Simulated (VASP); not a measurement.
MnAu2:

```
Au Mn
1.0
    -1.68150    1.68150    4.29600
     1.68150   -1.68150    4.29600
     1.68150    1.68150   -4.29600
Au Mn
2 1
Direct
  0.65000 0.65000 0.00000
  0.35000 0.35000 0.00000
  0.00000 0.00000 0.00000
```

| Property | Result |
| --- | --- |
| Program | VASP 6.6.1 |
| Task | relaxation of cell and atoms |
| Functional | PBEsol |
| Potentials or basis | VASP PAW PBE potentials, release 64 (Au, Mn_pv) |
| Cutoff | 600 eV |
| k mesh | 8 × 8 × 8 |
| Occupations | fermi-dirac, width 0.05 eV |
| Spin | collinear spin, ferromagnetic start |
| Starting moments | [0.0, 0.0, 4.0] μB |

At the start: pressure 1.0 GPa; volume 16.20 Å³/atom.

Problem. How do energy, volume and symmetry change on relaxing?

Solution. Over 12 steps the energy falls by 60.7 meV/atom and the volume is 15.98 Å³/atom (-1.3 %); space group I4/mmm (No. 139, to 0.05 Å); moment 3.93 μB per cell.

The path:
```
step  energy change (eV)  largest force (eV/Å)  pressure (GPa)  volume (Å³)
   1              0.0000                1.9891            1.04        48.59
   2             -0.1494                0.1972           -4.15        49.30
   3             -0.1590                0.1584           -3.59        49.14
   4             -0.1630                0.1044            3.80        46.79
   5             -0.1759                0.0341            0.10        47.85
   6             -0.1788                0.0478            0.18        47.84
   7             -0.1813                0.0743            0.40        47.82
   8             -0.1814                0.0823            0.47        47.81
   9             -0.1814                0.0044           -0.77        48.20
  10             -0.1819                0.0400           -0.15        48.00
  11             -0.1820                0.0112            0.04        47.93
  12             -0.1820                0.0007            0.00        47.95
```

Final structure:
```yaml
crystal:
  lattice:
    - [-1.67093, 1.67093, 4.29332]
    - [1.67093, -1.67093, 4.29332]
    - [1.67093, 1.67093, -4.29332]
  atoms:
    - { symbol: Au, position: [0.66116, 0.66116, 0.00000] }
    - { symbol: Au, position: [0.33884, 0.33884, 0.00000] }
    - { symbol: Mn, position: [0.00000, 0.00000, 0.00000] }
```

Caveat: the PAW data sets were made with another functional, which shifts forces and pressure a little.

Cost: the PBEsol cell relaxation behind this (3 atoms in its input) needed 19 min (wall time) on one MPI rank of Intel Xeon Platinum 8559C (Emerald Rapids). The command was `mpirun -np 1 vasp_std > vasp.out`. The host was shared with other jobs, which can slow a run.
